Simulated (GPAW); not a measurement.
The system is CuI (Marshite).

```
I Cu
1.0
     0.00000    3.03150    3.03150
     3.03150    0.00000    3.03150
     3.03150    3.03150    0.00000
I Cu
1 1
Direct
  0.00000 0.00000 0.00000
  0.75000 0.75000 0.75000
```

```yaml
Program: GPAW 26.7.0
Task: relaxation of cell and atoms
Functional: BLYP
Dispersion: D3(BJ)
Potentials_or_basis: PAW data sets generated in the run's folder for this functional
Cutoff: 600 eV
Basis: pw
k_mesh: 8 × 8 × 8
Occupations: fermi-dirac, width 0.05 eV
Spin: no spin polarisation
```

At the start: pressure -1.4 GPa; volume 27.86 Å³/atom.

Question: Where does the relaxation end?

Answer: Over 14 steps the energy falls by 3.5 meV/atom and the volume is 26.95 Å³/atom (-3.3 %); space group F-43m (No. 216, to 0.05 Å).

The path:
```
step  energy change (eV)  largest force (eV/Å)  pressure (GPa)  volume (Å³)
   1              0.0000                0.0000           -1.40        55.72
   2             -0.0016                0.0000           -1.25        55.52
   3             -0.0041                0.0000           -0.97        55.13
   4             -0.0063                0.0000           -0.57        54.62
   5             -0.0070                0.0000           -0.08        54.03
   6             -0.0060                0.0000            0.45        53.43
   7             -0.0061                0.0000            0.44        53.45
   8             -0.0062                0.0000            0.41        53.48
   9             -0.0063                0.0000            0.37        53.52
  10             -0.0064                0.0000            0.32        53.58
  11             -0.0066                0.0000            0.26        53.64
  12             -0.0067                0.0000            0.19        53.72
  13             -0.0068                0.0000            0.12        53.80
  14             -0.0069                0.0000            0.04        53.90
```

Final structure:
```yaml
crystal:
  lattice:
    - [0.00000, 2.99807, 2.99807]
    - [2.99807, 0.00000, 2.99807]
    - [2.99807, 2.99807, 0.00000]
  atoms:
    - { symbol: I, position: [0.00000, 0.00000, 0.00000] }
    - { symbol: Cu, position: [0.75000, 0.75000, 0.75000] }
```

Caveat: with this Cu data set, volumes or pressures lay over 1.5 % or 2 GPa off other programs in two to four cells of ten; the real-space grid changes only in steps as the cell moves.

The BLYP+D3(BJ) cell relaxation behind this (2 atoms in its input) took 2.6 min on one thread of Intel Xeon Platinum 8375C (Ice Lake). The host was shared with other jobs.
